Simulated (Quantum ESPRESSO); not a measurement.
**BeSe: single point with PBE0**

The system is BeSe.

```
CELL_PARAMETERS angstrom
0.00000 2.53500 2.53500
2.53500 0.00000 2.53500
2.53500 2.53500 0.00000
ATOMIC_POSITIONS crystal
Se 0.75000 0.75000 0.75000
Be 0.00000 0.00000 0.00000
```

```
Program             : Quantum ESPRESSO 7.5
Task                : single point
Functional          : PBE0
Potentials or basis : SG15 PBE 1.2
Cutoff              : 952 eV
Density cutoff      : 3810 eV
k mesh              : 6 × 6 × 6
Occupations         : fixed
Spin                : no spin polarisation
```

The band gap on the k mesh is 3.99 eV, indirect (least direct gap 6.42 eV).

Levels at points of the mesh, in eV from the valence-band top:
| k point | band 2 | band 3 | band 4 | band 5 | band 6 | band 7 | band 8 | band 9 |
| --- | --- | --- | --- | --- | --- | --- | --- | --- |
| (0.00, 0.00, 0.00) | -15.49 | 0.00 | 0.00 | 0.00 | 6.42 | 6.73 | 6.73 | 6.73 |
| (0.00, 0.00, -0.50) | -13.86 | -6.66 | -1.26 | -1.26 | 6.19 | 7.74 | 7.74 | 11.99 |
| (0.00, -0.50, -0.50) | -13.29 | -5.91 | -3.10 | -3.10 | 3.99 | 5.78 | 14.40 | 14.40 |

Run time: 2.1 min on 4 MPI ranks on Arm Neoverse V1 (shared host), peak memory 2.2 GiB a rank.

 A k mesh can miss the band edges.
